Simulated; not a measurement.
# PdRh under changes of volume

One of the cells (14.811 Å³/atom); the others are scaled copies at fixed shape and fractional positions:

```
Pd Rh
1.0
     1.37921    0.79629    4.49525
    -1.37921    0.79629    4.49525
     0.00000   -1.59258    4.49525
Pd Rh
1 1
Direct
  0.00000 0.00000 0.00000
  0.50000 0.50000 0.50000
```

The cell comes from a database or a generator and needn't be the stable form of this composition.

```yaml
Program: an electronic-structure code
Functional: LDA
Potentials_or_basis: built-in PAW
Cutoff: "420 eV (not typed: the program's choice for these potentials)"
k_mesh: 11 × 11 × 11
Occupations: fermi-dirac, width 0.05 eV
Spin: no spin polarisation
```

```tsv
volume (Å³/atom)	energy over the lowest point (meV/atom)	pressure (GPa)
13.922	0.00	-4.4
14.218	12.91	-9.3
14.515	34.29	-13.6
14.811	63.07	-17.3
15.107	98.28	-20.5
15.403	139.05	-23.3
15.699	?	?
```

**Question.** What does the run at 15.699 Å³/atom give?

**Answer.** Energy over the lowest point 184.66 meV/atom; pressure -25.7 GPa.

Worked out: A Birch-Murnaghan fit of order 3 (a polynomial in V^(-2/3)) to the other rows has its minimum at 13.68 Å³/atom, just outside them, with B0 = V·E''(V) = 270 GPa and B' = 5.2 at fixed shape and positions, which overstates the stiffness. It gives 184.71 meV/atom at 15.699 Å³/atom, against the run's 184.66, and -dE/dV = -25.9 GPa, against -25.7.

Energies are extrapolated to zero smearing.

Caveats: the PAW data sets come from PBE, with cores solved anew for the run's functional, which leaves a small shift of forces and pressure.

Cost: 7 timed runs behind this (LDA single point; inputs of 2 atoms) took 3.1 to 6 s of wall time each (median 4.2 s), on one thread of Intel Xeon at 2.3 GHz. Launch command: `dft run input.yaml --threads 1 --pin off --max-ram 3584MiB --backend cpu --events-out ev --progress --plain --runs-dir out`. The hosts were shared, and the program was a development build.
